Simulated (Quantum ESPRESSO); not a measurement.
# TiH2 (I4/mmm) in Quantum ESPRESSO: equation of state

Aim: energy against volume of TiH2 in PBE, for its equilibrium volume and stiffness.

Everything below comes from runs of Quantum ESPRESSO 7.5. Logs are shortened: lines on timing, memory, paths and dates and some standing lists are left out, and cuts for length are marked.

## 1. The structure

The structure is tetragonal, space group I4/mmm (No. 139). The conventional cell has a = 3.193 Å, b = 3.193 Å, c = 4.267 Å, α = 90.00°, β = 90.00°, γ = 90.00°. Ti (site symmetry 4/mmm) is surrounded by 8 H at 1.92 Å. H (site symmetry -4m2) has 4 Ti at 1.92 Å and 2 H at 2.13 Å as nearest neighbours.

## 2. Single point, PBE, 6.82 Å³/atom

Contents of pw.in:

```
&CONTROL
  calculation = 'scf'
  prefix = 'pwscf'
  outdir = './tmp'
  pseudo_dir = './pseudo'
  tprnfor = .true.
  tstress = .true.
  disk_io = 'nowf'
/
&SYSTEM
  ibrav = 0
  nat = 3
  ntyp = 2
  ecutwfc = 60
  ecutrho = 480
  nbnd = 13
  occupations = 'smearing'
  smearing = 'fd'
  degauss = 0.00367493
/
&ELECTRONS
  conv_thr = 6d-10
  electron_maxstep = 120
  mixing_beta = 0.5
/
ATOMIC_SPECIES
Ti    47.8670 ti_pbe_v1.4.uspp.F.UPF
H      1.0080 H.pbe-rrkjus_psl.1.0.0.UPF
CELL_PARAMETERS angstrom
  -1.5639092226    1.5639092226    2.0899469629
   1.5639092226   -1.5639092226    2.0899469629
   1.5639092226    1.5639092226   -2.0899469629
ATOMIC_POSITIONS crystal
Ti     0.0000000000    0.0000000000    0.0000000000
H      0.2500000000    0.7500000000    0.5000000000
H      0.7500000000    0.2500000000    0.5000000000
K_POINTS automatic
12 12 12 0 0 0
```

Potentials or basis: SSSP 1.3 efficiency PBE.

Run with:

```console
$ OMP_NUM_THREADS=1 pw.x -in pw.in > pw.out
```

pw.out:

```text
This program is part of the open-source Quantum ESPRESSO suite
     for quantum simulation of materials; please cite
[... 6 lines left out ...]
     using ibrav=0 with symmetry is DISCOURAGED, use correct ibrav instead

     Subspace diagonalization in iterative solution of the eigenvalue problem:
     a serial algorithm will be used

     G-vector sticks info
     --------------------
     sticks:   dense  smooth     PW     G-vecs:    dense   smooth      PW
     Sum        1259     631    231                24491     8655    1955

     Using Slab Decomposition

     bravais-lattice index     =            0
     lattice parameter (alat)  =       5.7503  a.u.
     unit-cell volume          =     137.9796 (a.u.)^3
     number of atoms/cell      =            3
     number of atomic types    =            2
     number of electrons       =        14.00
     number of Kohn-Sham states=           13
     kinetic-energy cutoff     =      60.0000  Ry
     charge density cutoff     =     480.0000  Ry
     scf convergence threshold =      6.0E-10
     mixing beta               =       0.5000
     number of iterations used =            8  plain     mixing
     Exchange-correlation= PBE
                           (   1   4   3   4   0   0   0)

     celldm(1)=   5.750329  celldm(2)=   0.000000  celldm(3)=   0.000000
     celldm(4)=   0.000000  celldm(5)=   0.000000  celldm(6)=   0.000000

     crystal axes: (cart. coord. in units of alat)
               a(1) = (  -0.513946   0.513946   0.686818 )
               a(2) = (   0.513946  -0.513946   0.686818 )
               a(3) = (   0.513946   0.513946  -0.686818 )

     reciprocal axes: (cart. coord. in units 2 pi/alat)
               b(1) = (  0.000000  0.972864  0.727995 )
               b(2) = (  0.972864  0.000000  0.727995 )
               b(3) = (  0.972864  0.972864  0.000000 )

     PseudoPot. # 1 for Ti read from file:
     ti_pbe_v1.4.uspp.F.UPF
     Pseudo is Ultrasoft + core correction, Zval = 12.0
     Generated by new atomic code, or converted to UPF format
     Using radial grid of  851 points,  6 beta functions with:
                l(1) =   0
                l(2) =   0
                l(3) =   1
                l(4) =   1
                l(5) =   2
                l(6) =   2
     Q(r) pseudized with  6 coefficients,  rinner =    1.000   1.000   1.000
                                                       1.000   1.000

     PseudoPot. # 2 for H  read from file:
     H.pbe-rrkjus_psl.1.0.0.UPF
     Pseudo is Ultrasoft, Zval =  1.0
     Generated using "atomic" code by A. Dal Corso  v.5.1
     Using radial grid of  929 points,  2 beta functions with:
                l(1) =   0
                l(2) =   0
     Q(r) pseudized with 0 coefficients

     atomic species   valence    mass     pseudopotential
     Ti               12.00    47.86700     Ti( 1.00)
     H                 1.00     1.00800     H ( 1.00)

     16 Sym. Ops., with inversion, found

   Cartesian axes

     site n.     atom                  positions (alat units)
         1        Ti     tau(   1) = (   0.0000000   0.0000000   0.0000000  )
         2        H      tau(   2) = (   0.5139463   0.0000000   0.3434088  )
         3        H      tau(   3) = (   0.0000000   0.5139463   0.3434088  )

     number of k points=   163  Fermi-Dirac smearing, width (Ry)=  0.0037

     Number of k-points >= 100: set verbosity='high' to print them.

     Dense  grid:    24491 G-vectors     FFT dimensions: (  45,  45,  45)

     Smooth grid:     8655 G-vectors     FFT dimensions: (  30,  30,  30)

     Check: negative core charge=   -0.000009

     Initial potential from superposition of free atoms

     starting charge      12.9999, renormalised to      14.0000

     negative rho (up, down):  1.627E-03 0.000E+00
     Starting wfcs are   12 randomized atomic wfcs +    1 random wfcs

     Self-consistent Calculation

     iteration #  1     ecut=    60.00 Ry     beta= 0.50
     Davidson diagonalization with overlap
     ethr =  1.00E-02,  avg # of iterations =  4.1

     negative rho (up, down):  1.931E-03 0.000E+00

     total energy              =    -121.50224858 Ry
     estimated scf accuracy    <       0.66231301 Ry

     iteration #  2     ecut=    60.00 Ry     beta= 0.50
     Davidson diagonalization with overlap
     ethr =  4.73E-03,  avg # of iterations =  2.0

     negative rho (up, down):  1.290E-03 0.000E+00

     total energy              =    -121.68212967 Ry
     estimated scf accuracy    <       0.04313222 Ry

     iteration #  3     ecut=    60.00 Ry     beta= 0.50
     Davidson diagonalization with overlap
     ethr =  3.08E-04,  avg # of iterations =  1.8

     negative rho (up, down):  8.454E-04 0.000E+00

     total energy              =    -121.69122836 Ry
     estimated scf accuracy    <       0.00091187 Ry

     iteration #  4     ecut=    60.00 Ry     beta= 0.50
     Davidson diagonalization with overlap
     ethr =  6.51E-06,  avg # of iterations =  3.6

     negative rho (up, down):  7.911E-04 0.000E+00

     total energy              =    -121.69133828 Ry
     estimated scf accuracy    <       0.00004489 Ry

     iteration #  5     ecut=    60.00 Ry     beta= 0.50
     Davidson diagonalization with overlap
     ethr =  3.21E-07,  avg # of iterations =  2.2

     negative rho (up, down):  7.643E-04 0.000E+00

     total energy              =    -121.69135220 Ry
     estimated scf accuracy    <       0.00000572 Ry

     iteration #  6     ecut=    60.00 Ry     beta= 0.50
     Davidson diagonalization with overlap
     ethr =  4.09E-08,  avg # of iterations =  2.0

     negative rho (up, down):  7.648E-04 0.000E+00

     total energy              =    -121.69135357 Ry
     estimated scf accuracy    <       0.00000016 Ry

     iteration #  7     ecut=    60.00 Ry     beta= 0.50
     Davidson diagonalization with overlap
     ethr =  1.15E-09,  avg # of iterations =  2.0

     negative rho (up, down):  7.651E-04 0.000E+00

     total energy              =    -121.69135361 Ry
     estimated scf accuracy    <          7.1E-10 Ry

     iteration #  8     ecut=    60.00 Ry     beta= 0.50
     Davidson diagonalization with overlap
     ethr =  5.10E-12,  avg # of iterations =  2.3

     negative rho (up, down):  7.654E-04 0.000E+00

     total energy              =    -121.69135361 Ry
     estimated scf accuracy    <          1.2E-09 Ry

     iteration #  9     ecut=    60.00 Ry     beta= 0.50
     Davidson diagonalization with overlap
     ethr =  5.10E-12,  avg # of iterations =  2.0

     negative rho (up, down):  7.654E-04 0.000E+00

     End of self-consistent calculation

     Number of k-points >= 100: set verbosity='high' to print the bands.

     the Fermi energy is    12.8422 ev

!    total energy              =    -121.69135361 Ry
     estimated scf accuracy    <          6.8E-12 Ry
     smearing contrib. (-TS)   =      -0.00074923 Ry
     internal energy E=F+TS    =    -121.69060438 Ry

     The total energy is F=E-TS. E is the sum of the following terms:
     one-electron contribution =     -40.66961584 Ry
     hartree contribution      =      25.20242830 Ry
     xc contribution           =     -19.64714119 Ry
     ewald contribution        =     -86.57627565 Ry

     convergence has been achieved in   9 iterations

     negative rho (up, down):  7.654E-04 0.000E+00

     Forces acting on atoms (cartesian axes, Ry/au):

     atom    1 type  1   force =     0.00000000    0.00000000    0.00000000
     atom    2 type  2   force =    -0.00000000    0.00000000   -0.00000000
     atom    3 type  2   force =     0.00000000    0.00000000    0.00000000

     Total force =     0.000000     Total SCF correction =     0.000000

     Computing stress (Cartesian axis) and pressure

     negative rho (up, down):  7.654E-04 0.000E+00
          total   stress  (Ry/bohr**3)                   (kbar)     P=       85.02
   0.00060135   0.00000000  -0.00000000           88.46        0.00       -0.00
  -0.00000000   0.00060135   0.00000000           -0.00       88.46        0.00
  -0.00000000  -0.00000000   0.00053113           -0.00       -0.00       78.13

=------------------------------------------------------------------------------=
   JOB DONE.
=------------------------------------------------------------------------------=
```

Wall time 22 s (1 thread of Intel Xeon 6975P-C (Granite Rapids), shared host); peak memory 0.17 GiB.

What came out:

* Free energy: -1655.6952 eV
* Pressure: 8.5 GPa
* Band gap on the k mesh: none (metal or under the smearing width)

## 3. Single point, PBE, 6.96 Å³/atom

pw.in, as its differences from that of step 2:

```diff
@@ -29,5 +29,5 @@
 CELL_PARAMETERS angstrom
-  -1.5639092226    1.5639092226    2.0899469629
-   1.5639092226   -1.5639092226    2.0899469629
-   1.5639092226    1.5639092226   -2.0899469629
+  -1.5749230307    1.5749230307    2.1046653842
+   1.5749230307   -1.5749230307    2.1046653842
+   1.5749230307    1.5749230307   -2.1046653842
 ATOMIC_POSITIONS crystal
```

Potentials or basis: SSSP 1.3 efficiency PBE.

Run with:

```console
$ OMP_NUM_THREADS=1 pw.x -in pw.in > pw.out
```

It took 21 s on 1 thread of Intel Xeon 6975P-C (Granite Rapids), shared host; peak memory 0.17 GiB.

It converged, with:

```yaml
Free_energy: -1655.7135 eV
Pressure: 5.0 GPa
Band_gap_on_the_k_mesh: none (metal or under the smearing width)
```

(Continued in part 2 of 2.)
